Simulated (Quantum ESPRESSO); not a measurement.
# CaGaSiH (P3m1) in Quantum ESPRESSO: reference runs

Reference runs on CaGaSiH: the cell as given and a disturbed copy.

All numbers are computed with Quantum ESPRESSO 7.5; they aren't measurements. Logs are shortened: lines on timing, memory, paths and dates and some standing lists are left out, and cuts for length are marked.

## Step 1: The structure

It takes space group P3m1 (No. 156, trigonal). Conventional cell: a = 4.091 Å, b = 4.091 Å, c = 4.763 Å, α = 90.00°, β = 90.00°, γ = 120.00°. Ga (site symmetry 3m) is surrounded by 1 H at 1.75 Å. Around Ca (site symmetry 3m) lie 3 H at 2.39 Å. Around Si (site symmetry 3m) lie 3 Ga at 2.43 Å. H (site symmetry 3m) has 1 Ga at 1.75 Å as nearest neighbours.

## Step 2: Single point, PBE

Input file pw.in:

```
&CONTROL
  calculation = 'scf'
  prefix = 'pwscf'
  outdir = './tmp'
  pseudo_dir = './pseudo'
  tprnfor = .true.
  tstress = .true.
  disk_io = 'low'
/
&SYSTEM
  ibrav = 0
  nat = 4
  ntyp = 4
  ecutwfc = 70
  ecutrho = 560
  nbnd = 21
  occupations = 'smearing'
  smearing = 'fd'
  degauss = 0.00367493
/
&ELECTRONS
  conv_thr = 8d-10
  electron_maxstep = 120
  mixing_beta = 0.5
/
ATOMIC_SPECIES
Ga    69.7230 Ga.pbe-dn-kjpaw_psl.1.0.0.UPF
Ca    40.0780 Ca_pbe_v1.uspp.F.UPF
Si    28.0850 Si.pbe-n-rrkjus_psl.1.0.0.UPF
H      1.0080 H.pbe-rrkjus_psl.1.0.0.UPF
CELL_PARAMETERS angstrom
   4.0911000000    0.0000000000    0.0000000000
  -2.0455500000    3.5429965294    0.0000000000
   0.0000000000    0.0000000000    4.7628000000
ATOMIC_POSITIONS crystal
Ga     0.0000000000    0.0000000000    0.5568000000
Ca     0.3333333333    0.6666666667    0.0000000000
Si     0.6666666667    0.3333333333    0.4337000000
H      0.0000000000    0.0000000000    0.9250000000
K_POINTS automatic
8 8 6 0 0 0
```

Input file pp_density.in:

```
&INPUTPP
  prefix = 'pwscf'
  outdir = './tmp'
  filplot = 'density.dat'
  plot_num = 0
/
&PLOT
  nfile = 1
  filepp(1) = 'density.dat'
  iflag = 3
  output_format = 6
  fileout = 'density.cube'
/
```

Input file pp_potential.in:

```
&INPUTPP
  prefix = 'pwscf'
  outdir = './tmp'
  filplot = 'potential.dat'
  plot_num = 11
/
&PLOT
  nfile = 1
  filepp(1) = 'potential.dat'
  iflag = 3
  output_format = 6
  fileout = 'potential.cube'
/
```

Potentials or basis: SSSP 1.3 efficiency PBE.

Started as:

```
OMP_NUM_THREADS=1 pw.x -in pw.in > pw.out
OMP_NUM_THREADS=1 pp.x -in pp_density.in > pp_density.out
OMP_NUM_THREADS=1 pp.x -in pp_potential.in > pp_potential.out
```

pw.out:

```text
This program is part of the open-source Quantum ESPRESSO suite
     for quantum simulation of materials; please cite
         "P. Giannozzi et al., J. Phys.:Condens. Matter 21 395502 (2009);
         "P. Giannozzi et al., J. Phys.:Condens. Matter 29 465901 (2017);
         "P. Giannozzi et al., J. Chem. Phys. 152 154105 (2020);
     in publications or presentations arising from this work. More details at

     file Ga.pbe-dn-kjpaw_psl.1.0.0.UPF: wavefunction(s)  4S renormalized
     Message from routine setup:
     using ibrav=0 with symmetry is DISCOURAGED, use correct ibrav instead

     G-vector sticks info
     --------------------
     sticks:   dense  smooth     PW     G-vecs:    dense   smooth      PW
     Sum        2299    1159    337               104305    36941    5641

     Using Slab Decomposition

     bravais-lattice index     =            0
     lattice parameter (alat)  =       7.7311  a.u.
     unit-cell volume          =     465.8754 (a.u.)^3
     number of atoms/cell      =            4
     number of atomic types    =            4
     number of electrons       =        28.00
     number of Kohn-Sham states=           21
     kinetic-energy cutoff     =      70.0000  Ry
     charge density cutoff     =     560.0000  Ry
     scf convergence threshold =      8.0E-10
     mixing beta               =       0.5000
     number of iterations used =            8  plain     mixing
     Exchange-correlation= PBE
                           (   1   4   3   4   0   0   0)

     celldm(1)=   7.731059  celldm(2)=   0.000000  celldm(3)=   0.000000
     celldm(4)=   0.000000  celldm(5)=   0.000000  celldm(6)=   0.000000

     crystal axes: (cart. coord. in units of alat)
               a(1) = (   1.000000   0.000000   0.000000 )
               a(2) = (  -0.500000   0.866025   0.000000 )
               a(3) = (   0.000000   0.000000   1.164186 )

     reciprocal axes: (cart. coord. in units 2 pi/alat)
               b(1) = (  1.000000  0.577350 -0.000000 )
               b(2) = (  0.000000  1.154701  0.000000 )
               b(3) = (  0.000000 -0.000000  0.858970 )

     PseudoPot. # 1 for Ga read from file:
     Ga.pbe-dn-kjpaw_psl.1.0.0.UPF
     Pseudo is Projector augmented-wave + core cor, Zval = 13.0
     Generated using "atomic" code by A. Dal Corso  v.5.1
     Shape of augmentation charge: PSQ
     Using radial grid of 1205 points,  6 beta functions with:
                l(1) =   0
                l(2) =   0
                l(3) =   1
                l(4) =   1
                l(5) =   2
                l(6) =   2
     Q(r) pseudized with 0 coefficients

     PseudoPot. # 2 for Ca read from file:
     Ca_pbe_v1.uspp.F.UPF
     Pseudo is Ultrasoft + core correction, Zval = 10.0
     Generated by new atomic code, or converted to UPF format
     Using radial grid of  845 points,  6 beta functions with:
                l(1) =   0
                l(2) =   0
                l(3) =   1
                l(4) =   1
                l(5) =   2
                l(6) =   2
     Q(r) pseudized with  8 coefficients,  rinner =    1.500   1.500   1.500
                                                       1.500   1.500

     PseudoPot. # 3 for Si read from file:
     Si.pbe-n-rrkjus_psl.1.0.0.UPF
     Pseudo is Ultrasoft + core correction, Zval =  4.0
     Generated using "atomic" code by A. Dal Corso  v.5.1
     Using radial grid of 1141 points,  6 beta functions with:
                l(1) =   0
                l(2) =   0
                l(3) =   1
                l(4) =   1
                l(5) =   2
                l(6) =   2
     Q(r) pseudized with 0 coefficients

     PseudoPot. # 4 for H  read from file:
     H.pbe-rrkjus_psl.1.0.0.UPF
     Pseudo is Ultrasoft, Zval =  1.0
     Generated using "atomic" code by A. Dal Corso  v.5.1
     Using radial grid of  929 points,  2 beta functions with:
                l(1) =   0
                l(2) =   0
     Q(r) pseudized with 0 coefficients

     atomic species   valence    mass     pseudopotential
     Ga               13.00    69.72300     Ga( 1.00)
     Ca               10.00    40.07800     Ca( 1.00)
     Si                4.00    28.08500     Si( 1.00)
     H                 1.00     1.00800     H ( 1.00)

      6 Sym. Ops. (no inversion) found

   Cartesian axes

     site n.     atom                  positions (alat units)
         1        Ga     tau(   1) = (   0.0000000   0.0000000   0.6482186  )
         2        Ca     tau(   2) = (  -0.0000000   0.5773503   0.0000000  )
         3        Si     tau(   3) = (   0.5000000   0.2886751   0.5049073  )
         4        H      tau(   4) = (   0.0000000   0.0000000   1.0768717  )

     number of k points=    50  Fermi-Dirac smearing, width (Ry)=  0.0037
                       cart. coord. in units 2pi/alat
        k(    1) = (   0.0000000   0.0000000   0.0000000), wk =   0.0052083
        k(    2) = (   0.0000000   0.0000000   0.1431616), wk =   0.0104167
        k(    3) = (   0.0000000   0.0000000   0.2863232), wk =   0.0104167
        k(    4) = (   0.0000000   0.0000000  -0.4294848), wk =   0.0052083
        k(    5) = (   0.0000000   0.1443376   0.0000000), wk =   0.0312500
        k(    6) = (   0.0000000   0.1443376   0.1431616), wk =   0.0312500
[... 42 lines left out ...]
        k(   49) = (  -0.1250000  -0.5051815   0.1431616), wk =   0.0625000
        k(   50) = (  -0.1250000  -0.5051815   0.2863232), wk =   0.0625000

     Dense  grid:   104305 G-vectors     FFT dimensions: (  60,  60,  72)

     Smooth grid:    36941 G-vectors     FFT dimensions: (  45,  45,  48)

     Initial potential from superposition of free atoms

     starting charge      27.9910, renormalised to      28.0000
     Starting wfcs are   24 randomized atomic wfcs

     Self-consistent Calculation

     iteration #  1     ecut=    70.00 Ry     beta= 0.50
     Davidson diagonalization with overlap
     ethr =  1.00E-02,  avg # of iterations =  3.2

     Threshold (ethr) on eigenvalues was too large:
     Diagonalizing with lowered threshold

     Davidson diagonalization with overlap
     ethr =  3.29E-04,  avg # of iterations =  6.1

     total energy              =    -365.53172583 Ry
     estimated scf accuracy    <       0.09781013 Ry

     iteration #  2     ecut=    70.00 Ry     beta= 0.50
     Davidson diagonalization with overlap
     ethr =  3.49E-04,  avg # of iterations =  2.0

     total energy              =    -365.54238653 Ry
     estimated scf accuracy    <       0.00822966 Ry

     iteration #  3     ecut=    70.00 Ry     beta= 0.50
     Davidson diagonalization with overlap
     ethr =  2.94E-05,  avg # of iterations =  8.9

     total energy              =    -365.54839206 Ry
     estimated scf accuracy    <       0.00382450 Ry
[... 40 lines left out ...]
     total energy              =    -365.54899065 Ry
     estimated scf accuracy    <       0.00000023 Ry

     iteration # 10     ecut=    70.00 Ry     beta= 0.50
     Davidson diagonalization with overlap
     ethr =  8.35E-10,  avg # of iterations =  1.7

     total energy              =    -365.54899067 Ry
     estimated scf accuracy    <          3.7E-09 Ry

     iteration # 11     ecut=    70.00 Ry     beta= 0.50
     Davidson diagonalization with overlap
     c_bands:  1 eigenvalues not converged
     ethr =  1.30E-11,  avg # of iterations =  9.1

     total energy              =    -365.54899068 Ry
     estimated scf accuracy    <          3.6E-09 Ry

     iteration # 12     ecut=    70.00 Ry     beta= 0.50
     Davidson diagonalization with overlap
     ethr =  1.28E-11,  avg # of iterations =  2.2

     End of self-consistent calculation

          k = 0.0000 0.0000 0.0000 (  4589 PWs)   bands (ev):

   -33.3192 -14.3936 -14.2791 -14.2791  -7.0587  -6.9978  -6.9978  -6.9470
    -6.9470  -2.6112   3.3071   5.7934   7.2441   7.2441   9.1247  10.9486
    10.9486  11.5027  11.5030  11.7278  11.7514

          k = 0.0000 0.0000 0.1432 (  4608 PWs)   bands (ev):

   -33.3191 -14.3979 -14.2789 -14.2789  -7.0562  -6.9981  -6.9981  -6.9471
    -6.9471  -2.4898   2.6330   6.4771   7.3508   7.3508   9.2961  10.3047
    10.3047  11.3355  11.3355  11.7824  12.4701

          k = 0.0000 0.0000 0.2863 (  4644 PWs)   bands (ev):

   -33.3189 -14.4067 -14.2784 -14.2784  -7.0513  -6.9985  -6.9985  -6.9474
    -6.9474  -2.2018   1.6524   7.5036   7.6125   7.6125   9.5820   9.7146
     9.7146  10.7103  10.7103  11.1937  13.7626
[... 85 lines left out ...]
          k = 0.0000-0.5774 0.1432 (  4598 PWs)   bands (ev):

   -33.3133 -14.3839 -14.3689 -14.2980  -7.0399  -7.0083  -6.9818  -6.9555
    -6.9352  -0.3988   0.9155   4.1523   5.9948   6.7040   8.4754   9.6212
    10.8696  11.2852  12.2832  12.4672  13.9323

          k = 0.0000-0.5774 0.2863 (  4614 PWs)   bands (ev):

   -33.3132 -14.3899 -14.3672 -14.2975  -7.0361  -7.0073  -6.9814  -6.9564
    -6.9351  -0.2946   1.1632   3.4219   5.8958   6.1312   8.7861  10.7196
    11.4102  11.5292  12.3366  12.5476  13.8106

          k = 0.0000-0.5774-0.4295 (  4640 PWs)   bands (ev):

   -33.3131 -14.3929 -14.3663 -14.2973  -7.0345  -7.0067  -6.9812  -6.9568
    -6.9350  -0.2378   1.3294   3.0630   5.8491   5.8539   9.1949  10.6070
    11.6686  12.3024  12.4853  12.5489  12.6204

          k = 0.1250 0.2165 0.0000 (  4601 PWs)   bands (ev):

   -33.3169 -14.3885 -14.3140 -14.2882  -7.0503  -7.0031  -6.9903  -6.9501
    -6.9441  -2.0871   2.9598   5.4072   6.1291   6.3562   9.9803  10.1055
    10.7508  11.2286  11.4061  11.9795  12.6886

          k = 0.1250 0.2165 0.1432 (  4608 PWs)   bands (ev):

   -33.3168 -14.3923 -14.3135 -14.2880  -7.0479  -7.0033  -6.9904  -6.9504
    -6.9441  -1.9799   2.6325   5.0037   6.2484   6.9387   9.6661  10.2365
    10.8237  11.1689  11.5223  12.0380  12.5900

          k = 0.1250 0.2165 0.2863 (  4617 PWs)   bands (ev):
[... 131 lines left out ...]
          k = 0.0000-0.4330 0.1432 (  4596 PWs)   bands (ev):

   -33.3142 -14.3859 -14.3559 -14.2952  -7.0413  -7.0070  -6.9838  -6.9546
    -6.9376  -1.0250   1.6333   4.1980   6.1590   7.0188   8.4818   9.3532
    10.6652  11.3785  12.1718  12.4555  14.0670

          k = 0.0000-0.4330 0.2863 (  4615 PWs)   bands (ev):

   -33.3140 -14.3924 -14.3543 -14.2947  -7.0372  -7.0064  -6.9835  -6.9554
    -6.9375  -0.8417   1.6746   3.5418   6.0763   6.5008   8.8121  10.5210
    10.9866  11.2919  12.3468  12.7107  13.8770

          k =-0.1250-0.3608 0.1432 (  4606 PWs)   bands (ev):

   -33.3148 -14.3873 -14.3420 -14.2980  -7.0410  -7.0069  -6.9856  -6.9529
    -6.9406  -1.3277   2.1033   4.3733   5.5470   6.9987   9.1931  10.0191
    10.7441  11.3250  11.7727  12.4483  13.7486

          k =-0.1250-0.3608 0.2863 (  4607 PWs)   bands (ev):

   -33.3146 -14.3941 -14.3406 -14.2974  -7.0365  -7.0066  -6.9857  -6.9535
    -6.9405  -1.1200   1.9415   3.8173   5.5944   6.7126   9.8015  10.3720
    10.9971  11.2888  12.1382  12.7450  13.5307

          k =-0.1250-0.5052 0.1432 (  4609 PWs)   bands (ev):

   -33.3133 -14.3838 -14.3618 -14.3052  -7.0369  -7.0090  -6.9830  -6.9542
    -6.9376  -0.4940   1.1433   4.1961   5.2423   6.8745   9.1034   9.7794
    10.6869  11.6019  12.2952  12.3870  13.8046

          k =-0.1250-0.5052 0.2863 (  4609 PWs)   bands (ev):

   -33.3132 -14.3899 -14.3602 -14.3047  -7.0328  -7.0080  -6.9831  -6.9548
    -6.9375  -0.3518   1.3007   3.5036   5.2380   6.3056   9.6147  10.6097
    11.1437  11.5102  12.3185  12.4531  13.4773

     the Fermi energy is     8.1457 ev

!    total energy              =    -365.54899068 Ry
     estimated scf accuracy    <          2.9E-11 Ry
     smearing contrib. (-TS)   =      -0.00001890 Ry
     internal energy E=F+TS    =    -365.54897178 Ry

     The total energy is F=E-TS. E is the sum of the following terms:
     one-electron contribution =    -144.45079114 Ry
     hartree contribution      =      89.88432234 Ry
     xc contribution           =     -56.98013959 Ry
     ewald contribution        =    -142.75491532 Ry
     one-center paw contrib.   =    -111.24744806 Ry

     convergence has been achieved in  12 iterations

     Forces acting on atoms (cartesian axes, Ry/au):

     atom    1 type  1   force =     0.00000000    0.00000000   -0.00118194
     atom    2 type  2   force =     0.00000000    0.00000000   -0.00008299
     atom    3 type  3   force =     0.00000000    0.00000000   -0.00008302
     atom    4 type  4   force =     0.00000000    0.00000000    0.00134795

     Total force =     0.001797     Total SCF correction =     0.000012

     Computing stress (Cartesian axis) and pressure

          total   stress  (Ry/bohr**3)                   (kbar)     P=        0.17
   0.00000145  -0.00000000   0.00000000            0.21       -0.00        0.00
  -0.00000000   0.00000145   0.00000000           -0.00        0.21        0.00
   0.00000000   0.00000000   0.00000053            0.00        0.00        0.08

=------------------------------------------------------------------------------=
   JOB DONE.
=------------------------------------------------------------------------------=
```

It took 3 min on 1 thread of Arm Neoverse V1, shared host; peak memory 0.48 GiB.

What came out:

* Free energy: -4973.5474 eV
* Pressure: 0.0 GPa
* Largest force: 0.035 eV/Å
* Band gap on the k mesh: 0.26 eV, indirect (least direct gap 1.33 eV)

Forces on the atoms (eV/Å):
```
Ga   0.000  0.000 -0.030
Ca   0.000  0.000 -0.002
Si   0.000  0.000 -0.002
H    0.000  0.000  0.035
```

Levels at points of the mesh, in eV from the valence-band top:
| k point | band 10 | band 11 | band 12 | band 13 | band 14 | band 15 | band 16 | band 17 | band 18 | band 19 |
| --- | --- | --- | --- | --- | --- | --- | --- | --- | --- | --- |
| (0.00, 0.00, 0.00) | -10.66 | -4.74 | -2.25 | -0.80 | -0.80 | 1.08 | 2.90 | 2.90 | 3.46 | 3.46 |
| (0.00, 0.00, -0.50) | -10.07 | -6.83 | -0.26 | -0.26 | 0.00 | 1.42 | 1.42 | 1.47 | 2.37 | 2.37 |
| (0.00, -0.50, 0.00) | -8.49 | -7.23 | -3.47 | -2.00 | -1.06 | 0.26 | 1.42 | 2.38 | 2.58 | 4.21 |
| (0.00, -0.50, -0.50) | -8.28 | -6.72 | -4.98 | -2.20 | -2.19 | 1.15 | 2.56 | 3.62 | 4.26 | 4.44 |

(Part 1 of 2 ends here.)
